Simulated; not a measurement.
**TaNi3: band structure with PBEsol**

Crystal: TaNi3.

```
CELL_PARAMETERS angstrom
0.00000 2.55115 3.70454
2.54639 0.00000 3.70454
2.54639 2.55115 0.00000
ATOMIC_POSITIONS crystal
Ta 0.00000 0.00000 0.00000
Ni 0.75000 0.75000 0.75000
Ni 0.25000 0.25000 0.25000
Ni 0.50000 0.50000 0.50000
```

The cell comes from a database or a generator and needn't be the stable form of this composition.

```
Program             : unnamed code
Task                : band structure
Functional          : PBEsol
Potentials or basis : all-electron LAPW, scalar-relativistic
Cutoff              : 298 eV (chosen from the basis error)
Basis error allowed : 0.002 eV/atom
k mesh              : 8 × 8 × 8
Occupations         : fermi-dirac, width 0.05 eV
Spin                : collinear spin, ferromagnetic start
Starting moments    : [0.0, 1.0, 1.0, 1.0] μB
```

| Property | Result |
| --- | --- |
| Pressure | -2.6 GPa |
| Band gap along the path | none (metal or under the smearing width) |
| Net moment | 0.00 μB per cell |
| Absolute moment | 0.00 μB per cell |

Stress tensor (GPa, compression positive):
```
-2.41  0.00  0.00
 0.00 -2.86  0.00
 0.00  0.00 -2.47
```

Levels at the corners of the path, in eV from the Fermi level:
Spin up:
```tsv
point	band 46	band 47	band 48	band 49	band 50	band 51
Γ	-0.86	-0.27	1.19	1.20	1.38	1.38
Y	-1.13	-0.68	-0.27	0.25	0.97	1.05
C	-1.04	-1.02	-0.73	-0.49	0.99	1.66
D	-1.04	-1.03	-0.73	-0.50	1.01	1.66
X	-1.13	-0.68	-0.28	0.22	0.95	1.08
Γ	-0.86	-0.27	1.19	1.20	1.38	1.38
Z	-0.78	-0.72	-0.27	1.76	2.61	2.66
D1	-1.04	-1.03	-0.73	-0.50	1.01	1.66
```
Spin down:
```tsv
point	band 44	band 45	band 46	band 47	band 48	band 49	band 50	band 51	band 52	band 53
Γ	-1.45	-1.21	-0.86	-0.27	1.19	1.20	1.38	1.38	2.11	3.87
Y	-1.54	-1.25	-1.13	-0.68	-0.27	0.25	0.97	1.05	1.52	1.95
C	-1.50	-1.26	-1.04	-1.02	-0.73	-0.49	0.99	1.66	1.87	1.99
D	-1.50	-1.27	-1.04	-1.03	-0.73	-0.50	1.01	1.66	1.87	1.96
X	-1.55	-1.26	-1.13	-0.68	-0.28	0.22	0.95	1.08	1.52	1.95
Γ	-1.45	-1.21	-0.86	-0.27	1.19	1.20	1.38	1.38	2.11	3.87
Z	-0.90	-0.89	-0.78	-0.72	-0.27	1.76	2.61	2.66	2.67	3.07
D1	-1.50	-1.27	-1.04	-1.03	-0.73	-0.50	1.01	1.66	1.87	1.96
```

Wall time 83 s on 4 threads of Arm Neoverse V2, on a shared host, peak memory 1.4 GiB.

Caveat: spin-orbit coupling is left out, which moves the levels of the heavy elements; the starting moments weren't kept.
